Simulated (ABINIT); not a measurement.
A calculation with ABINIT 10.8.3 (patched build) of DyZn (native input, structure from a POSCAR):

The input run.abi:

```
# Pseudopotentials
pp_dirpath "./"
pseudos "Dy.GGA_PBE-JTH.xml, Zn.GGA_PBE-JTH.xml"

# Structure
structure "poscar:POSCAR"
natom 2

# Plane-wave basis
ecut 598.650497 eV
pawecutdg 44.0

# k points
kptopt 1
ngkpt 8 8 8
nshiftk 1
shiftk 0.0 0.0 0.0

# Exchange and correlation
ixc 11

# Bands and occupations
nband 25
occopt 3
tsmear 0.05 eV

# Spin
nsppol 2
spinat
     0.0000000000     0.0000000000     5.0000000000
     0.0000000000     0.0000000000     0.0000000000

# SCF cycle
nstep 100
tolvrs 1.0e-9

# Output
iomode 3
prtwf 0
prtden 0
prteig 0
prtebands 0
enunit 1
```

The input POSCAR:

```
DyZn
1.0
    3.5450065600      0.0000000000      0.0000000000
    0.0000000000      3.5450065600      0.0000000000
    0.0000000000      0.0000000000      3.5450065600
Dy Zn
1 1
Direct
    0.0000000000      0.0000000000      0.0000000000  Dy
    0.5000000000      0.5000000000      0.5000000000  Zn
```

Potentials or basis: JTH PAW PBE v2.0.

Command:

```console
$ abinit run.abi > log 2>&1
```

The cell comes from a database or a generator and needn't be the stable form of this composition.

Q: Write the same calculation in another form: ASE script, Cartesian positions.

A: As run:

The input run.py:

```python
import json, os
import numpy as np
from ase.units import GPa
from ase.calculators.abinit import Abinit, AbinitProfile
from ase.io import read

atoms = read('DyZn.xyz')
atoms.set_initial_magnetic_moments([5.0, 0.0])

profile = AbinitProfile(command='abinit', pp_paths=[os.path.abspath('pseudos')])
params = dict(
    pps='pawxml', xc='PBE',
    ecut=598.6505,
    pawecutdg=1197.301,
    kptopt=1,
    ngkpt=[8, 8, 8],
    nshiftk=1,
    shiftk=[0.0, 0.0, 0.0],
    ixc=11,
    nband=25,
    occopt=3,
    tsmear=0.05,
    nstep=100,
    tolvrs=1e-09,
    prtwf=0,
    prtden=0,
)

atoms.calc = Abinit(profile=profile, directory='run', **params)
energy = atoms.get_potential_energy()
forces = atoms.get_forces()
stress = atoms.get_stress()
print(f'energy {energy:.6f} eV')
print('forces (eV/A)')
print(np.round(forces, 5))
print('stress (GPa, Voigt, tension positive)', np.round(stress / GPa, 4))
json.dump(dict(energy=energy, forces=forces.tolist(), stress=stress.tolist(), cell=atoms.cell.tolist(), frac=atoms.get_scaled_positions(wrap=False).tolist()), open('results.json', 'w'))
```

Contents of DyZn.xyz:

```xyz
2
Lattice="3.5450065600 0.0000000000 0.0000000000 0.0000000000 3.5450065600 0.0000000000 0.0000000000 0.0000000000 3.5450065600" Properties=species:S:1:pos:R:3 pbc="T T T"
Dy     0.0000000000      0.0000000000      0.0000000000
Zn     1.7725032800      1.7725032800      1.7725032800
```

Potentials or basis: JTH PAW PBE v2.0.

The run is started by

```console
$ python run.py
```

Both were run:

|  | native input, structure from a POSCAR | ASE script, Cartesian positions |
| --- | --- | --- |
| Pressure | 3.2 GPa | 2.8 GPa |
| Band gap on the k mesh | none (metal or under the smearing width) | none (metal or under the smearing width) |
| Net moment | 4.86 μB per cell | 4.79 μB per cell |
| Site moments | Dy +4.71; Zn +0.00 μB | Dy +4.70; Zn -0.01 μB |
| Valence electrons inside the program's atomic spheres | Dy 17.64; Zn 10.76 | Dy 17.63; Zn 10.76 |

The two forms don't agree: their energies differ by 49 meV/atom, so a default or the state reached differs between them.

Caveat: the magnetic or orbital state may not be the lowest; spin-orbit coupling is left out, which moves the levels of the heavy elements; without U or exact exchange the f levels are misplaced, which can close gaps and shift moments and volumes.

Run times: of two timed runs behind this (PBE single point; inputs of 2 atoms), the shorter took 4 min of wall time and the longer 4.2 min, on one thread of Arm Neoverse V2. The hosts were shared with other jobs.
